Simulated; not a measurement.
# Band structure of VPt3

```xyz
4
Lattice="3.8700 0.0000 0.0000 0.0000 3.8700 0.0000 0.0000 0.0000 3.8700" Properties=species:S:1:pos:R:3 pbc="T T T"
V     0.0000    0.0000    0.0000
Pt    0.0000    1.9350    1.9350
Pt    1.9350    0.0000    1.9350
Pt    1.9350    1.9350    0.0000
```

Atoms are numbered in the order listed.

The geometry is COD entry 1522417, unchecked; take it as a test cell.

The magnetic state is the one reached from the start moments; no search over orders was made, so it needn't be the ground state.

Spin–orbit coupling is left out, though it moves levels of the heavy atoms by tenths of an eV or more.

Level of theory: DFT, PBE, all-electron LAPW, scalar-relativistic.

Settings: a Γ-centred 10×10×10 k mesh, Fermi–Dirac smearing of 0.05 eV, basis error target 1 meV/atom, spin-polarised from start moments V1 1.5 μB, ending with a cell moment of 1.25 μB.

Points in fractions of the reciprocal vectors of this cell: Γ (0, 0, 0), X (0, 0.5, 0), M (0.5, 0.5, 0), R (0.5, 0.5, 0.5). The path joins them by straight lines in the order Γ–X–M–Γ–R–X–R–M; legs that retrace an earlier one aren't tabulated. Energies are in eV from the Fermi level.

(1) Metal or insulator at this level of theory?

(2) Tabulate bands 66 to 72 of the spin-down channel, counted from the lowest band of the run, along the path.

Answers

(1) No gap opens: metallic or semimetallic.

(2) 
```csv
k (1/Å),point,band 66,band 67,band 68,band 69,band 70,band 71,band 72
0.00,Γ,0.29,0.29,0.29,1.82,1.82,1.82,1.90
0.20,,-0.57,-0.43,0.29,0.76,1.54,1.54,1.81
0.41,,-1.43,-1.04,-0.96,0.29,1.01,1.01,1.58
0.61,,-2.46,-1.92,-1.19,0.29,0.49,0.49,1.21
0.81,X,-2.49,-2.37,-1.17,0.27,0.27,0.29,1.06
1.01,,-2.31,-2.08,-1.43,-0.30,0.49,0.55,1.12
1.22,,-2.33,-1.99,-1.63,-1.09,0.64,0.96,1.09
1.42,,-2.63,-2.16,-1.80,-1.63,0.65,0.89,1.04
1.62,M,-2.98,-2.10,-2.06,-1.89,0.65,0.65,1.03
1.91,,-2.41,-2.34,-1.53,-1.35,0.79,0.97,1.07
2.20,,-2.06,-1.43,-0.83,-0.63,1.05,1.15,1.25
2.48,,-0.99,-0.56,0.04,0.35,1.54,1.55,1.62
2.77,Γ,0.29,0.29,0.29,1.82,1.82,1.82,1.90
3.12,,-1.66,-0.96,0.08,0.12,1.48,1.48,1.68
3.47,,-2.14,-2.14,-1.03,-0.06,0.80,0.80,1.55
3.83,,-2.13,-2.13,-0.94,-0.16,0.81,0.81,1.46
4.18,R,-0.47,-0.47,-0.47,-0.20,-0.20,-0.20,1.54
4.46,,-1.83,-1.57,-1.12,-0.28,0.78,0.86,1.36
4.75,,-2.49,-2.48,-1.45,-0.48,0.76,1.08,1.16
5.04,,-2.36,-1.83,-1.70,-0.40,0.43,0.80,1.17
5.33,X,-2.49,-2.37,-1.17,0.27,0.27,0.29,1.06
6.47,R,-0.47,-0.47,-0.47,-0.20,-0.20,-0.20,1.54
6.68,,-1.48,-1.48,-0.84,-0.40,0.66,0.66,1.46
6.88,,-2.46,-2.43,-1.42,-0.93,0.99,0.99,1.51
7.08,,-2.93,-2.18,-1.77,-1.63,0.77,0.77,1.20
7.29,M,-2.98,-2.10,-2.06,-1.89,0.65,0.65,1.03
```

The run behind this (4 atoms in its input) needed 4.4 min (wall time) on one thread (processor not recorded). The program was a development build.
